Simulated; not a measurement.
## In2Pt (Damiaoite): equation of state with PBEsol

In2Pt (Damiaoite):

```
Pt In
1.0
     0.00000    3.18200    3.18200
     3.18200    0.00000    3.18200
     3.18200    3.18200    0.00000
Pt In
1 2
Cartesian
  0.0000 0.0000 0.0000
  4.7730 4.7730 4.7730
  1.5910 1.5910 1.5910
```

| Quantity | Value |
| --- | --- |
| Program | unnamed code |
| Task | equation of state |
| Functional | PBEsol |
| Potentials or basis | all-electron LAPW, scalar-relativistic |
| Basis error allowed | 0.002 eV/atom |
| k mesh | 7 × 7 × 7 |
| Occupations | fermi-dirac, width 0.05 eV |
| Spin | no spin polarisation |

* Equilibrium volume: 21.57 Å³/atom
* Bulk modulus: 109 GPa
* Pressure derivative of the bulk modulus: 5.1

Energy against volume, from the lowest point:
| volume (Å³/atom) | energy (meV/atom) |
| --- | --- |
| 20.190 | 34.33 |
| 20.620 | 15.54 |
| 21.049 | 4.39 |
| 21.479 | 0.00 |
| 21.908 | 1.54 |
| 22.338 | 8.41 |
| 22.767 | 19.94 |

All runs of the series together: 59 s on 2 threads of Arm Neoverse V2, on a shared host.

The run has no spin-orbit coupling, so splittings on Pt are missing. Zero-point motion and thermal expansion aren't in these numbers.
